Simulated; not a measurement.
**MgH2Se2O6: ¹⁷O NMR of the central transition**

Cell: a Materials Project structure (computed, not necessarily an observed phase), atoms as given.

```cif
data_MgH2Se2O6
_symmetry_space_group_name_H-M 'P2_1/c'
_symmetry_Int_Tables_number 14
_cell_length_a 5.6894
_cell_length_b 5.3266
_cell_length_c 10.8008
_cell_angle_alpha 90.000
_cell_angle_beta 120.944
_cell_angle_gamma 90.000
loop_
_atom_site_label
_atom_site_type_symbol
_atom_site_symmetry_multiplicity
_atom_site_Wyckoff_symbol
_atom_site_fract_x
_atom_site_fract_y
_atom_site_fract_z
Mg Mg 2 a 0.0000 0.5000 0.5000
H H 4 e 0.2986 0.0454 0.5284
Se Se 4 e 0.6833 0.3198 0.6648
O11 O 4 e 0.8299 0.0825 0.7829
O15 O 4 e 0.7499 0.2468 0.5308
O19 O 4 e 0.3188 0.2211 0.5700
```

One atom of each set is listed.

Computed with an electronic-structure code: DFT, r2SCAN, plane waves and PAW, scalar-relativistic, 500 eV cutoff, Γ-centred 5×4×3 k-points, Fermi–Dirac smearing 0.02 eV.

¹⁷O has I = 5/2 and Q = -25.58 mb (Pyykkö 2018); at 35.2 T its Larmor frequency is ν₀ = 203.3 MHz. Only the quadrupole interaction is simulated: positions count from each site's isotropic chemical shift, and J coupling is left out, as are shift anisotropy and dipolar coupling, which fast spinning averages.

Task: What does the ¹⁷O spectrum (fast magic-angle spinning) show for each site?

Result: 

```csv
site,first shell,C_Q (MHz),η,P_Q (MHz),δ_QIS (ppm),breadth (kHz)
O11,"1 Se at 1.68 Å, 1 Mg at 2.07 Å, angle 141°",-8.94,0.11,8.95,-11.6,5.23
O15,"1 Se at 1.72 Å, 1 Mg at 2.11 Å; also 1 H at 1.65 Å",-9.20,0.19,9.25,-12.4,5.69
O19,"1 H at 1.02 Å, 1 Se at 1.85 Å, 1 Mg at 2.16 Å",8.46,0.81,9.34,-12.7,5.84
```

δ_QIS = −(ν_Q²/30ν₀²)[I(I+1) − 3/4](1 + η²/3) × 10⁶ ppm with ν_Q = 3|C_Q|/[2I(2I−1)]; it falls as 1/B₀² in ppm, and the breadth as 1/B₀ in kHz.

At O11 and O15 V_zz points along the shorter of its two bonds, to Se (within 4°) in each case.

At this cell the r2SCAN pressure is -5 GPa, so with r2SCAN the cell would shrink if it were relaxed. The entry's cell may itself be off. The largest force is 1.0 eV/Å, so the atoms aren't at the calculated equilibrium and relaxing them would move these values.

The run behind this (22 atoms in its input) needed 2.1 min of wall time on one thread of Arm Neoverse V2. Command: `dft run input.yaml --threads 1 --pin off --max-ram 2560MiB --backend cpu --events-out ev --progress --plain --runs-dir out`. The host was shared, so the time is rough. The program was a development build.
